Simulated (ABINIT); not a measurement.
AlPt3:

```
CELL_PARAMETERS angstrom
3.88993 0.00000 0.00000
0.00000 3.88993 0.00000
0.00000 0.00000 3.88993
ATOMIC_POSITIONS crystal
Pt 0.50000 0.00000 0.50000
Pt 0.50000 0.50000 0.00000
Pt 0.00000 0.50000 0.50000
Al 0.00000 0.00000 0.00000
```

The cell comes from a database or a generator and needn't be the stable form of this composition.

Base run:

| Item | Value |
| --- | --- |
| Program | ABINIT 10.8.3 (patched build) |
| Functional | revPBE |
| Potentials or basis | JTH PAW PBE v2.0 |
| Cutoff | 517 eV |
| k mesh | 7 × 7 × 7 |
| Occupations | fermi-dirac, width 0.05 eV |
| Spin | no spin polarisation |

Its results: band gap on the k mesh none (metal or under the smearing width); pressure 8.0 GPa.

Task: After a change of settings the same cell gave: band gap on the k mesh none (metal or under the smearing width); pressure 17.3 GPa. Which change was it?
A. functional from revPBE to AM05
B. functional from revPBE to LDA
C. functional from revPBE to PW91
D. functional from revPBE to BLYP

Result: D.

Caveats: the PAW data sets were made with another functional, which shifts forces and pressure a little.

Runs at the PBE level aren't shown here.

Time and hardware: 8 timed runs behind this (inputs of 4 atoms) needed 30 to 48 s of wall time each (median 40 s), on one thread of Arm Neoverse V1. For example: LDA single point, 30 s; revPBE single point, 39 s; AM05 single point, 46 s; PW91 single point, 47 s. The times give a sense of scale, and aren't a controlled comparison. The hosts were shared with other jobs.
